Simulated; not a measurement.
# TiAg (P1): tuning preconditioner

Aim: find the choice of preconditioner that runs TiAg fastest, at PBE. This setting moves, with any that are tied to it; all else stays.

Everything below comes from runs of the program. Logs are shortened: lines on timing, memory, paths and dates and some standing lists are left out, and cuts for length are marked.

**1. The cell of the first run**

The typed cell holds 4 atoms: a = 2.904 Å, b = 2.904 Å, c = 8.133 Å, α = 90.00°, β = 90.00°, γ = 90.00°.

The cell comes from a database or a generator and needn't be the stable form of this composition.

The cell isn't the ideal one: atoms moved at random, drawn with an rms of 0.05 Å.

**2. With preconditioner auto**

input.yaml reads:

```yaml
crystal:
  lattice:
    - [2.90381219, 0.0, 0.0]
    - [0.0, 2.90381219, 0.0]
    - [0.0, 0.0, 8.13270293]
  atoms:
    - { symbol: Ag, position: [0.512178, -0.002853, 0.629818] }
    - { symbol: Ag, position: [0.013473, 0.495691, 0.369432] }
    - { symbol: Ti, position: [0.501383, 0.021251, 0.116106] }
    - { symbol: Ti, position: [0.003884, 0.508278, 0.884613] }
hamiltonian:
  xc: pbe
  pseudopotentials: { kind: paw }
kpoints:
  mp_grid: { grid: [7, 7, 3] }
scf:
  occupations: { method: gaussian, width: 0.05 }
  mixing: { preconditioner: auto }
output:
  forces: true
  stress: true
  eigenvalues: true
```

Potentials or basis: built-in PAW.

On the command line:

```console
dft run input.yaml --threads 8 --pin off --max-ram 65536MiB --backend cpu --events-out ev --progress --plain --runs-dir out
```

Standard output:

```text
Warning: RAYON_NUM_THREADS=56 ignored (pool sized by the plan → 8); use --threads N
Engine: dft, aarch64-unknown-linux-gnu
Pseudopotentials: kind: paw
Pseudopotential: Ag, paw, valence charge 19, recommended cutoff 420 eV (normal), Ag.paw
Pseudopotential: Ti, paw, valence charge 12, recommended cutoff 420 eV (normal), Ti.paw
Functional definition: PBE
  parameter kappa = 0.804
  parameter beta = 0.06672455060314922
  exchange = pbe_x(kappa = kappa, mu = beta*pi^2/3)
  correlation = pbe_c(beta = beta)
Crystal: 4 atoms, lattice volume = 68.576 Å³
Basis set: ecut = 420 eV, 1351 PW (Γ), exchange–correlation on 40×40×120 points (8 copies of the dense FFT grid, shifted against one another)
Bands: 38, of which v1, the nominal top of the filled ones, is band 31 counted from 1 (30 counted from 0)
Symmetry: 1 space group operations
Space group: P1 (ITA 1), of the structure as read, at distance tolerance 4.1e-5 Å
k-points: 74 of 147 (time reversal used)
Non-local potential: Ag, projectors of the file, l = 0: 3, l = 1: 2, l = 2: 2, l = 3: 1
Non-local potential: Ti, projectors of the file, l = 0: 3, l = 1: 2, l = 2: 3, l = 3: 1
PAW form: soft (Blöchl's): semilocal exchange-correlation on the pseudo side does not see the compensation charge
PAW one-centre angular grid: Ag, 590 points (default); XC on 64 Gauss nodes
PAW one-centre angular grid: Ti, 590 points (default); XC on 64 Gauss nodes
Initial density: superposition of atomic densities (neutral atoms: chi_scale 0, normalization atom), corrected by the library's trained network
Initial wavefunctions: pseudopotential atomic-orbital guess
Functional: x = pbe(κ = 0.804, μ = 0.2195149727645171), c = pbe(β = 0.06672455060314922)
SCF iter   1: F=—  HF=-20180.719069 eV  |F-HF|=—  |Δ(HF+E_count)|=         —  Δρ=6.05e-3  dr2=1.80e-2  ethr=1.77e-3  ⟨swp⟩=3.4  Hψ=8515  notcnv=0
preconditioner: auto → Resta (q_TF=auto, 2.683 Å⁻¹)  ε∞=20.7  [insulator: Δε(μ)=0.081 eV  Ē_g=5.531 eV  σ=0.050 eV  W_gap=0.57  n_scr=26 (ndim 8)  ℏωp=24.6 eV  f_vac=0.000  D(μ)=2.21/eV (n_scr^D=18)  ε∞_Penn≈20.7]
SCF iter   2: F=—  HF=-20180.720534 eV  |F-HF|=—  |Δ(HF+E_count)|=   1.46e-3  Δρ=3.52e-3  dr2=6.68e-3  ethr=2.91e-5  ⟨swp⟩=1.0  Hψ=3405  notcnv=0
SCF iter   3: F=—  HF=-20180.720944 eV  |F-HF|=—  |Δ(HF+E_count)|=   4.11e-4  Δρ=4.39e-4  dr2=1.81e-4  ethr=1.08e-5  ⟨swp⟩=2.0  Hψ=3095  notcnv=0
automatic band count: iteration 3 solves 37 bands in place of 38: the levels show a gap, and the empty bands left out lie too high to hold charge; the band table lists the bands solved (type scf.n_extra_bands for more)
SCF iter   4: F=—  HF=-20180.720946 eV  |F-HF|=—  |Δ(HF+E_count)|=   1.21e-6  Δρ=1.54e-4  dr2=1.21e-5  ethr=2.91e-7  ⟨swp⟩=2.0  Hψ=3611  notcnv=0
SCF iter   5: F=—  HF=-20180.720939 eV  |F-HF|=—  |Δ(HF+E_count)|=   7.07e-6  Δρ=3.90e-5  dr2=7.28e-7  ethr=1.95e-8  ⟨swp⟩=2.0  Hψ=3696  notcnv=0
SCF iter   6: F=-20180.720938 eV  HF=-20180.720939 eV  |F-HF|=2.28e-8  |Δ(HF+E_count)|=   1.97e-8  Δρ=1.05e-5  dr2=5.26e-8  ethr=1.61e-10  ⟨swp⟩=6.7  Hψ=10358  notcnv=0
SCF 1 converged in 6 iterations: F = -20180.720938 eV  dr2 = 5.26e-8
SCF converged after 6 iterations
Free energy (F): -20180.720938 eV
Harris-Foulkes:  -20180.720939 eV  (|F-HF|=2.28e-8)
Internal energy: -20180.718320 eV  (E = F + TS)
E sigma→0 (E₀):  -20180.719629 eV
Entropy (-TS):   -0.002618 eV (-0.655 meV/atom)
Fermi energy:    15.555262 eV
--- Per-component energies (eV) ---
  E_band       = -815.534053
  E_kinetic    = 1599.270835
  E_local      = -6683.781702  (includes V_loc(G=0)·N_el)
  E_nonlocal   = 173.459075
  E_hartree    = 2986.247344
  E_xc         = -566.011032
  E_vxc        = -715.497692  (∫ρ·V_xc dr)
  E_paw        = -9896.966626  (= ΣΔE_a)
  E_vpaw       = -1161.463704  (= ΣTr[D̂ρ^β])
  E_aug_tail   = 0.000880  (compensation charges beyond the density's cutoff)
  E_ewald      = -7792.937093
  E_smearing   = -0.002618  (= −TS)
  E_closure    = 0.000000  (closes the sum)
  Σ components = -20180.720938   (vs F -20180.720938, Δ=0.00e0)
--- Forces (eV/Å), atoms counted from 1 ---
  atom   1  Ag    -0.03459578     0.04684811    -0.11340251
  atom   2  Ag    -0.06124674     0.12514204     0.15892997
  atom   3  Ti     0.08190007    -0.24652515    -0.16479969
  atom   4  Ti     0.01394155     0.07453745     0.11926678
  max |Σ_I F_I| component: 5.45e-6 eV/Å
--- Stress (GPa, compression-positive) ---
        2.112069      -0.003947       0.045985
       -0.003947       2.074330      -0.303600
        0.045984      -0.303599       2.424616
  P = ⅓ Tr σ = 2.2037 GPa (22.037 kbar)
--- Band table (eV; the first three rows and the last of 74) ---
  k-point 0: bands = ["-76.8107", "-76.7939", "-41.3465", "-41.2162", "-40.2997", "-40.2431", "-40.2380", "-40.2292", "-40.2104", "-40.2100", "-17.7429", "-17.4460", "-17.4455", "-17.3468", "-17.2561", "-17.2552", "8.1957", "9.2256", "9.3386", "9.9635", "10.2793", "10.8576", "10.8587", "11.0898", "11.6458", "11.7232", "11.7244", "11.9566", "11.9693", "14.0592", "14.5465", "15.7537", "16.7334", "16.7413", "17.1642", "17.9588", "18.2025"]
  k-point 1: bands = ["-76.8107", "-76.7939", "-41.3464", "-41.2163", "-40.2995", "-40.2431", "-40.2380", "-40.2292", "-40.2104", "-40.2100", "-17.7428", "-17.4460", "-17.4455", "-17.3469", "-17.2561", "-17.2552", "8.3784", "9.1927", "9.3422", "9.9216", "9.9579", "10.6663", "10.8586", "10.8597", "11.6458", "11.7209", "11.7224", "11.9563", "12.9363", "14.0698", "14.7102", "15.7434", "16.5657", "16.7655", "16.7739", "17.8982", "17.9596"]
  k-point 2: bands = ["-76.8095", "-76.7931", "-41.3322", "-41.2146", "-40.2977", "-40.2582", "-40.2370", "-40.2293", "-40.2237", "-40.2101", "-17.7345", "-17.5454", "-17.4307", "-17.3276", "-17.3064", "-17.2593", "8.6020", "9.3607", "9.6135", "10.0662", "10.4900", "10.5308", "10.8922", "11.1081", "11.4031", "11.5965", "11.8093", "11.8255", "12.6032", "14.2368", "14.6986", "15.8428", "16.7353", "16.7621", "16.9439", "17.5082", "17.5690"]
  k-point 73: bands = ["-76.8036", "-76.7889", "-41.2464", "-41.2199", "-40.3153", "-40.3059", "-40.2587", "-40.2458", "-40.2342", "-40.2242", "-17.8009", "-17.7984", "-17.4337", "-17.4243", "-17.3524", "-17.3338", "9.6273", "9.6583", "10.2337", "10.3571", "10.4799", "10.4957", "11.1943", "11.3193", "11.3524", "11.4003", "13.2834", "13.6297", "14.2969", "14.7629", "14.8911", "15.9677", "16.1967", "16.3463", "16.7519", "16.8865", "18.3643"]
```

Run time: 2.8 s. Hardware: 8 threads of Arm Neoverse N1, host not shared; peak memory 0.48 GiB.

What came out:

```yaml
Free_energy: -20180.7209 eV
Pressure: 2.2 GPa
Largest_force: 0.308 eV/Å
Band_gap_on_the_k_mesh: none (metal or under the smearing width)
```

**3. With preconditioner none**

Edit input.yaml of step 2 so:

```diff
@@ -17,3 +17,3 @@
   occupations: { method: gaussian, width: 0.05 }
-  mixing: { preconditioner: auto }
+  mixing: { preconditioner: none }
 output:
```

Potentials or basis: built-in PAW.

On the command line:

```console
dft run input.yaml --threads 8 --pin off --max-ram 65536MiB --backend cpu --events-out ev --progress --plain --runs-dir out
```

Run time: 3.5 s. Hardware: 8 threads of Arm Neoverse N1, host not shared; peak memory 0.48 GiB.

Results (log left out):

| Property | Result |
| --- | --- |
| Free energy | -20180.7209 eV |
| Pressure | 2.2 GPa |
| Largest force | 0.308 eV/Å |
| Band gap on the k mesh | none (metal or under the smearing width) |

**4. With preconditioner kerker**

Edit input.yaml of step 3 so:

```diff
@@ -17,3 +17,3 @@
   occupations: { method: gaussian, width: 0.05 }
-  mixing: { preconditioner: none }
+  mixing: { preconditioner: kerker }
 output:
```

On the command line:

```console
dft run input.yaml --threads 8 --pin off --max-ram 65536MiB --backend cpu --events-out ev --progress --plain --runs-dir out
```

Run time: 3.2 s. Hardware: 8 threads of Arm Neoverse N1, host not shared; peak memory 0.48 GiB.

The run converged. Its results:

* Free energy: -20180.7209 eV
* Pressure: 2.2 GPa
* Largest force: 0.308 eV/Å
* Band gap on the k mesh: none (metal or under the smearing width)

**5. With preconditioner kerker_dos**

Edit input.yaml of step 4 so:

```diff
@@ -17,3 +17,3 @@
   occupations: { method: gaussian, width: 0.05 }
-  mixing: { preconditioner: kerker }
+  mixing: { preconditioner: kerker_dos }
 output:
```

On the command line:

```console
dft run input.yaml --threads 8 --pin off --max-ram 65536MiB --backend cpu --events-out ev --progress --plain --runs-dir out
```

Run time: 3.2 s. Hardware: 8 threads of Arm Neoverse N1, host not shared; peak memory 0.48 GiB.

Results (log left out):

```
Free energy            : -20180.7209 eV
Pressure               : 2.2 GPa
Largest force          : 0.308 eV/Å
Band gap on the k mesh : none (metal or under the smearing width)
```

**6. With preconditioner resta**

Edit input.yaml of step 5 so:

```diff
@@ -17,3 +17,3 @@
   occupations: { method: gaussian, width: 0.05 }
-  mixing: { preconditioner: kerker_dos }
+  mixing: { preconditioner: resta }
 output:
```

Potentials or basis: built-in PAW.

On the command line:

```console
dft run input.yaml --threads 8 --pin off --max-ram 65536MiB --backend cpu --events-out ev --progress --plain --runs-dir out
```

Wall time 3.1 s (8 threads of Arm Neoverse N1, host not shared); peak memory 0.48 GiB.

Results (log left out):

* Free energy: -20180.7209 eV
* Pressure: 2.2 GPa
* Largest force: 0.308 eV/Å
* Band gap on the k mesh: none (metal or under the smearing width)

**7. With preconditioner local_kerker**

Edit input.yaml of step 6 so:

```diff
@@ -17,3 +17,3 @@
   occupations: { method: gaussian, width: 0.05 }
-  mixing: { preconditioner: resta }
+  mixing: { preconditioner: local_kerker }
 output:
```

On the command line:

```console
dft run input.yaml --threads 8 --pin off --max-ram 65536MiB --backend cpu --events-out ev --progress --plain --runs-dir out
```

It took 3.1 s on 8 threads of Arm Neoverse N1, host not shared; peak memory 0.48 GiB.

The run converged. Its results:

| Item | Value |
| --- | --- |
| Free energy | -20180.7209 eV |
| Pressure | 2.2 GPa |
| Largest force | 0.308 eV/Å |
| Band gap on the k mesh | none (metal or under the smearing width) |

**8. With preconditioner ldos**

Edit input.yaml of step 7 so:

```diff
@@ -17,3 +17,3 @@
   occupations: { method: gaussian, width: 0.05 }
-  mixing: { preconditioner: local_kerker }
+  mixing: { preconditioner: ldos }
 output:
```

On the command line:

```console
dft run input.yaml --threads 8 --pin off --max-ram 65536MiB --backend cpu --events-out ev --progress --plain --runs-dir out
```

Run time: 3.3 s. Hardware: 8 threads of Arm Neoverse N1, host not shared; peak memory 0.48 GiB.

The run converged. Its results:

```yaml
Free_energy: -20180.7209 eV
Pressure: 2.2 GPa
Largest_force: 0.308 eV/Å
Band_gap_on_the_k_mesh: none (metal or under the smearing width)
```

**9. The series at a glance**

| preconditioner | energy less the last converged row (meV/atom) | SCF cycles | wall time (s) | peak memory (GiB) |
| --- | --- | --- | --- | --- |
| auto | 0.00 | 6 | 2.8 | 0.48 |
| none | 0.00 | 9 | 3.5 | 0.48 |
| kerker | 0.00 | 8 | 3.2 | 0.48 |
| kerker_dos | 0.00 | 8 | 3.2 | 0.48 |
| resta | 0.00 | 8 | 3.1 | 0.48 |
| local_kerker | 0.00 | 8 | 3.1 | 0.48 |
| ldos | 0.00 | 7 | 3.3 | 0.48 |

Fastest here: auto (2.8 s), level within noise with kerker, kerker_dos, resta, local_kerker, ldos; slowest of those that converged: none (3.5 s). These are single runs, one after another on one machine, so differences under about a fifth mean little.
